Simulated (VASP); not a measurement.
Re2C:

```
Re C
1.0
     2.85577    0.00000    0.00000
    -1.42789    2.47317    0.00000
     0.00000    0.00000    9.86286
Re C
4 2
Direct
  0.33333 0.66667 0.89165
  0.66667 0.33333 0.39165
  0.66667 0.33333 0.10835
  0.33333 0.66667 0.60835
  0.66667 0.33333 0.75000
  0.33333 0.66667 0.25000
```

The cell is a database's computed one.

```yaml
Program: VASP 6.6.1
Task: relaxation of cell and atoms
Functional: revPBE
Potentials_or_basis: VASP PAW PBE potentials, release 64 (Re, C)
Cutoff: 600 eV
k_mesh: 11 × 11 × 3
Occupations: fermi-dirac, width 0.05 eV
Spin: no spin polarisation
```

At the start: pressure 6.4 GPa; volume 11.61 Å³/atom.

**Question.** How do energy, volume and symmetry change on relaxing?

**Answer.** Over 8 steps the energy falls by 3.5 meV/atom and the volume is 11.78 Å³/atom (+1.5 %); space group P6_3/mmc (No. 194, to 0.05 Å).

Step by step:
```
step  energy change (eV)  largest force (eV/Å)  pressure (GPa)  volume (Å³)
   1              0.0000                0.1366            6.38        69.66
   2              0.2133                0.3839          -18.55        74.43
   3             -0.0212                0.0042           -0.11        70.73
   4             -0.0212                0.0016           -0.03        70.71
   5             -0.0212                0.0012            0.11        70.69
   6             -0.0212                0.0076            0.12        70.71
   7             -0.0212                0.0041            0.11        70.70
   8             -0.0212                0.0027            0.12        70.70
```

Final structure:
```
Re C
1.0
     2.86922    0.00000    0.00000
    -1.43461    2.48482    0.00000
     0.00000    0.00000    9.91620
Re C
4 2
Direct
  0.33333 0.66667 0.89181
  0.66667 0.33333 0.39181
  0.66667 0.33333 0.10819
  0.33333 0.66667 0.60819
  0.66667 0.33333 0.75000
  0.33333 0.66667 0.25000
```

Caveat: the PAW data sets were made with another functional, which shifts forces and pressure a little.

Timing: the revPBE cell relaxation behind this (6 atoms in its input) took 4.4 min on one MPI rank of Intel Xeon Platinum 8259CL (Skylake/Cascade Lake). The command was `mpirun -np 1 vasp_std > vasp.out`. The host was shared, so the time is rough.
